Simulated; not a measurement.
RbCl:

```
Rb Cl
1.0
     3.93597    0.00000    0.00000
     0.00000    3.93597    0.00000
     0.00000    0.00000    3.93597
Rb Cl
1 1
Direct
  0.00000 0.00000 0.00000
  0.50000 0.50000 0.50000
```

Measurements of this composition are mostly on another form, of space group No. 225.

Base run:

* Program: an electronic-structure code
* Functional: r2SCAN
* Potentials or basis: built-in PAW
* Cutoff: 500 eV (not typed: the program's choice for these potentials)
* k mesh: 7 × 7 × 7
* Occupations: fermi-dirac, width 0.05 eV
* Spin: no spin polarisation

Its results: band gap on the k mesh 5.77 eV, indirect (least direct gap 5.84 eV); pressure -0.1 GPa.

Q: The run is repeated on the same cell with these changes: functional from r2SCAN to PBEsol; cutoff from 500 eV (not typed: the program's choice for these potentials) to 420 eV (not typed: the program's choice for these potentials). What comes out?

A: Band gap on the k mesh 4.79 eV, indirect (least direct gap 4.87 eV); pressure -0.7 GPa.

r2SCAN gives the wider gap, since meta-GGAs in the generalised Kohn-Sham scheme recover part of the derivative discontinuity.

Caveats: the PAW data sets come from PBE, with cores solved anew for the run's functional, which leaves a small shift of forces and pressure.

Wall time of the runs with 2 atoms in the input: PBEsol band structure, 1.3 s; r2SCAN band structure, 2.8 s. They ran on 2 threads of Arm Neoverse V2. The times give a sense of scale, and aren't a controlled comparison. The hosts were shared with other jobs. The program was a development build.
